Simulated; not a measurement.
# SrNbO3: the cost of one run

Method: DFT PBE, scalar-relativistic, plane waves, PAW.

1 further run of the same task is left out (set aside as unsound or not needed).

**1. The structure to begin with**

It takes space group Pm-3m (No. 221, cubic). The conventional cell has a = 4.070 Å, b = 4.070 Å, c = 4.070 Å, α = 90.00°, β = 90.00°, γ = 90.00°. Around Sr (site symmetry m-3m) lie 12 O at 2.88 Å. Around Nb (site symmetry m-3m) lie 6 O at 2.03 Å. O (site symmetry 4/mmm) is surrounded by 2 Nb at 2.03 Å and 4 Sr at 2.88 Å.

As a file:

```
CELL_PARAMETERS angstrom
4.06969 0.00000 0.00000
0.00000 4.06969 0.00000
0.00000 0.00000 4.06969
ATOMIC_POSITIONS crystal
Sr 0.50000 0.50000 0.50000
Nb 0.00000 0.00000 0.00000
O 0.00000 0.50000 0.00000
O 0.00000 0.00000 0.50000
O 0.50000 0.00000 0.00000
```

The start is a polymorph listed in a database, not an invented cell.

**2. The guess as it stands, on a coarse mesh**

The input, input.yaml:

```yaml
crystal:
  lattice:
    - [4.06968975, 0.0, 0.0]
    - [0.0, 4.06968975, 0.0]
    - [0.0, 0.0, 4.06968975]
  atoms:
    - { symbol: Sr, position: [0.5, 0.5, 0.5] }
    - { symbol: Nb, position: [0.0, 0.0, 0.0] }
    - { symbol: O, position: [0.0, 0.5, 0.0] }
    - { symbol: O, position: [0.0, 0.0, 0.5] }
    - { symbol: O, position: [0.5, 0.0, 0.0] }
basis:
  ecutwfc: 420
kpoints:
  mp_grid: { grid: [4, 4, 4] }
hamiltonian:
  xc: pbe
scf:
  occupations: { method: gaussian, width: 0.1 }
  lower_state_search: "off"
output:
  forces: true
  stress: true
  eigenvalues: true
```

Launch:

```console
$ dft run input.yaml --threads 1 --pin off --max-ram 2560MiB --backend cpu --events-out ev --progress --plain --runs-dir out
```

What time and memory should one allow on 1 thread of Arm Neoverse V1, shared host?

About 1.4 s, with a peak of 0.3 GiB.
